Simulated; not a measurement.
**TaCuN2: levels along high-symmetry lines**

```
CELL_PARAMETERS angstrom
1.56800 0.90529 5.81267
-1.56800 0.90529 5.81267
0.00000 -1.81057 5.81267
ATOMIC_POSITIONS crystal
Ta 0.50000 0.50000 0.50000
Cu 0.00000 0.00000 0.00000
N 0.11900 0.11900 0.11900
N 0.88100 0.88100 0.88100
```

Atoms are numbered in the order listed.

The geometry is COD entry 4030363, unchecked; take it as a test cell.

No spin–orbit coupling, which matters for the heavy atoms here.

Level of theory: DFT, PBE, all-electron LAPW, scalar-relativistic.

Sampling and basis: a Γ-centred 12×12×12 k mesh, Fermi–Dirac smearing of 0.05 eV, basis error target 1 meV/atom, no spin polarisation.

Points in fractions of the reciprocal vectors of this cell: Γ (0, 0, 0), T (0.5, 0.5, 0.5), H2 (0.817, 0.183, 0.5), H0 (0.5, -0.183, 0.183), L (0.5, 0, 0), S0 (0.341, -0.341, 0), S2 (0.659, 0, 0.341), F (0.5, 0, 0.5). The path joins them by straight lines in the order Γ–T–H2–H0–L–Γ–S0–S2–F; legs that retrace an earlier one aren't tabulated. Energies are in eV from the top of the valence band.

(1) Metal or insulator at this level of theory?

(2) Tabulate bands 35 to 42, counted from the lowest band of the run, along the path.

## Answers

(1) An insulator or semiconductor: gap 0.92 eV.

(2) 
```
k (1/Å)  point  band 35  band 36  band 37  band 38  band 39  band 40  band 41  band 42
   0.00      Γ    -1.89    -1.65    -1.65    -0.45    -0.45     1.41     1.71     1.71
   0.08           -1.89    -1.67    -1.67    -0.42    -0.42     1.49     1.70     1.70
   0.15           -1.89    -1.73    -1.73    -0.35    -0.35     1.68     1.70     1.70
   0.23           -1.89    -1.81    -1.81    -0.25    -0.25     1.69     1.69     1.95
   0.31           -1.90    -1.88    -1.88    -0.16    -0.16     1.68     1.68     2.22
   0.39           -1.96    -1.88    -1.88    -0.07    -0.07     1.68     1.68     2.47
   0.46           -2.00    -1.88    -1.88    -0.02    -0.02     1.67     1.67     2.63
   0.54      T    -2.02    -1.88    -1.88     0.00     0.00     1.67     1.67     2.69
   0.72           -2.08    -1.90    -1.85    -0.44    -0.33     1.68     2.02     3.09
   0.90           -2.27    -1.94    -1.77    -1.01    -0.87     1.75     2.47     3.77
   1.09           -2.15    -2.00    -1.57    -1.28    -1.20     1.72     2.72     4.21
   1.27           -2.04    -1.74    -1.41    -1.32    -0.94     1.55     2.77     3.69
   1.45           -2.04    -1.66    -1.53    -1.26    -0.42     1.68     2.39     3.34
   1.63           -2.00    -1.68    -1.64    -1.05    -0.49     1.64     2.56     3.67
   1.81     H2    -1.95    -1.77    -1.68    -0.80    -0.68     1.15     3.80     4.18
   1.87           -1.94    -1.78    -1.68    -0.79    -0.68     1.13     3.88     4.18
   1.92           -1.94    -1.78    -1.71    -0.77    -0.68     1.11     3.94     4.14
   1.97           -1.94    -1.77    -1.73    -0.76    -0.68     1.10     3.98     4.12
   2.03           -1.94    -1.77    -1.73    -0.76    -0.68     1.10     3.98     4.12
   2.08           -1.94    -1.78    -1.71    -0.77    -0.68     1.11     3.94     4.14
   2.13           -1.94    -1.78    -1.68    -0.79    -0.68     1.13     3.88     4.18
   2.19     H0    -1.95    -1.77    -1.68    -0.80    -0.68     1.15     3.80     4.18
   2.29           -1.88    -1.85    -1.64    -0.83    -0.57     1.04     3.84     4.38
   2.40           -1.97    -1.78    -1.58    -0.90    -0.45     1.02     3.58     4.39
   2.50           -2.10    -1.67    -1.50    -0.96    -0.38     1.05     3.42     4.18
   2.61           -2.23    -1.56    -1.39    -1.01    -0.35     1.09     3.38     3.92
   2.71           -2.34    -1.47    -1.26    -1.06    -0.34     1.12     3.42     3.61
   2.82           -2.40    -1.41    -1.13    -1.09    -0.34     1.12     3.35     3.48
   2.92      L    -2.43    -1.39    -1.10    -1.07    -0.34     1.12     3.25     3.52
   3.09           -2.41    -1.42    -1.20    -1.15    -0.53     1.60     3.23     3.61
   3.26           -2.26    -1.49    -1.48    -1.31    -0.63     2.18     3.04     3.54
   3.42           -2.04    -1.69    -1.60    -1.42    -0.75     2.08     2.87     3.69
   3.59           -1.94    -1.70    -1.70    -1.44    -1.10     1.80     2.68     3.30
   3.76           -1.83    -1.69    -1.64    -1.41    -1.20     1.58     2.38     2.68
   3.92           -1.87    -1.66    -1.65    -0.87    -0.72     1.46     1.97     2.03
   4.09      Γ    -1.89    -1.65    -1.65    -0.45    -0.45     1.41     1.71     1.71
   4.29           -1.87    -1.67    -1.65    -1.02    -0.80     1.49     2.08     2.08
   4.48           -1.89    -1.70    -1.67    -1.64    -1.10     1.69     2.59     2.78
   4.68           -1.96    -1.81    -1.65    -1.57    -0.68     2.03     2.89     3.47
   4.87           -2.07    -1.94    -1.63    -1.37    -0.41     2.39     2.93     3.56
   5.07           -1.95    -1.94    -1.61    -1.11    -0.43     1.94     2.78     4.03
   5.26           -1.88    -1.85    -1.65    -0.83    -0.56     1.17     3.44     4.48
   5.46     S0    -1.93    -1.76    -1.74    -0.76    -0.68     1.10     3.98     4.12
   5.51           -1.93    -1.78    -1.72    -0.76    -0.68     1.09     3.98     4.15
   5.56           -1.93    -1.80    -1.69    -0.78    -0.66     1.09     3.98     4.19
   5.62           -1.92    -1.80    -1.67    -0.80    -0.65     1.08     3.97     4.23
   5.67           -1.92    -1.80    -1.67    -0.80    -0.65     1.08     3.97     4.23
   5.72           -1.93    -1.80    -1.69    -0.78    -0.66     1.09     3.98     4.19
   5.77           -1.93    -1.78    -1.72    -0.76    -0.68     1.09     3.98     4.15
   5.82     S2    -1.93    -1.76    -1.74    -0.76    -0.68     1.10     3.98     4.12
   5.92           -2.01    -1.77    -1.70    -0.88    -0.68     1.28     3.78     3.94
   6.01           -2.09    -1.80    -1.65    -1.01    -0.69     1.51     3.48     3.79
   6.10           -2.05    -1.83    -1.60    -1.15    -0.72     1.75     3.21     3.59
   6.19           -1.95    -1.85    -1.56    -1.27    -0.76     1.95     2.99     3.37
   6.28           -1.86    -1.86    -1.55    -1.36    -0.80     2.11     2.82     3.15
   6.37           -1.87    -1.80    -1.57    -1.39    -0.85     2.20     2.71     2.99
   6.46      F    -1.87    -1.77    -1.59    -1.39    -0.87     2.22     2.67     2.94
```

Cost: the run behind this (4 atoms in its input) took 4.5 min on one thread of Arm Neoverse V2, with a peak memory of 2 GiB. Launch command: `dft run input.yaml --threads 1 --pin off --max-ram 4096MiB --backend cpu --events-out ev --progress --plain --runs-dir out`. The host was shared, so the time is rough. The program was a development build.
